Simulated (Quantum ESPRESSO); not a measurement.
The system is KNbO3.

```
Nb K O
1.0
     4.02918    0.00000    0.00000
     0.00000    4.02918    0.00000
     0.00000    0.00000    4.02918
Nb K O
1 1 3
Direct
  0.50000 0.50000 0.50000
  0.00000 0.00000 0.00000
  0.50000 0.50000 0.00000
  0.50000 0.00000 0.50000
  0.00000 0.50000 0.50000
```

Measurements of this composition are mostly on another form, of space group No. 38.

| Item | Value |
| --- | --- |
| Program | Quantum ESPRESSO 7.5 |
| Task | phonons |
| Functional | RPBE |
| Potentials or basis | PseudoDojo 0.4.1 SR PBE standard |
| Cutoff | 1143 eV |
| Density cutoff | 4572 eV |
| k mesh | 6 × 6 × 6, shifted |
| Occupations | fermi-dirac, width 0.05 eV |
| Spin | no spin polarisation |
| Mixing beta | 0.5 |
| Most SCF iterations | 120 |
| SCF threshold | 1e-09 Ry |

The first run showed a gap, so the response started from a second, tighter run with fixed occupations.

Q: Which infrared line is the strongest?

A: The T1u mode at 466 cm⁻¹, with 38.2 (D/Å)²/amu summed over its components.

Optical modes at Γ, degenerate ones joined, polar ones without the macroscopic field:
```
cm⁻¹  components  symmetry  active in  IR intensity, summed ((D/Å)²/amu)
242i           3       T1u         IR                             284.44
 184           3       T1u         IR                               5.92
 257           3       T2u     silent                               0.00
 466           3       T1u         IR                              38.20
```

Zone-centre frequencies without and with the macroscopic field along z (cm⁻¹):
|  | optical modes in rising order |
| --- | --- |
| without | 242i 242i 242i 184 184 184 257 257 257 466 466 466 |
| with the field | 242i 242i 177 184 184 257 257 257 407 466 466 750 |

Born effective charge tensors (e):
atom 1, Nb
```
9.61 0.00 0.00
0.00 9.61 0.00
0.00 0.00 9.61
```
atom 2, K
```
1.14 0.00 0.00
0.00 1.14 0.00
0.00 0.00 1.14
```
atom 3, O
```
-1.70  0.00  0.00
 0.00 -1.70  0.00
 0.00  0.00 -7.32
```
atom 4, O
```
-1.70  0.00  0.00
 0.00 -7.32  0.00
 0.00  0.00 -1.70
```
atom 5, O
```
-7.32  0.00  0.00
 0.00 -1.70  0.00
 0.00  0.00 -1.70
```

Electronic dielectric tensor:
```
6.30 0.00 0.00
0.00 6.30 0.00
0.00 0.00 6.30
```

Caveat: some modes are imaginary.

Timing: the RPBE phonon run behind this took 17 min on one thread of Arm Neoverse V2. The host was shared, so the time is rough.
